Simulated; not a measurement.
**SrPb: computed properties**

Theory: DFT PBE, scalar-relativistic, plane waves, PAW.

Cutoff 420 eV; k points 10×10×10 on the computed 4-atom cell (Γ-centred); Gaussian smearing, width 0.10 eV; no spin polarisation.

The structure is relaxed at this level of theory with its symmetry kept. Whether it is the stable form of this composition wasn't checked.

```
CELL_PARAMETERS angstrom
2.56365 -6.20860 0.00000
2.56365 6.20860 0.00000
0.00000 0.00000 4.69813
ATOMIC_POSITIONS crystal
Sr 0.86653 0.13347 0.75000
Sr 0.13347 0.86653 0.25000
Pb 0.58484 0.41516 0.75000
Pb 0.41516 0.58484 0.25000
```

```json
{"Space group": "Cmcm (No. 63)", "Volume per atom": "37.39 Å³", "Formation energy from the elements' standard states (uncorrected)": "-0.550 eV/atom", "Kohn–Sham band gap": "none (metal)", "Density of states at the Fermi level": "1.55 states/eV per cell", "Bader charges (e)": "Sr (2 in the cell) 1.25, Pb (2 in the cell) -1.25"}
```

Spin-orbit coupling is left out, which matters for the bands of heavy elements.

Timing: 3 timed runs behind this needed 2.9 s to 7.6 min of wall time each, on one thread of Intel Xeon at 2.5 GHz (Skylake/Cascade Lake), where recorded. For example: PBE single point, 7.6 min. Some hosts were shared, so the times are rough. The program was a development build.
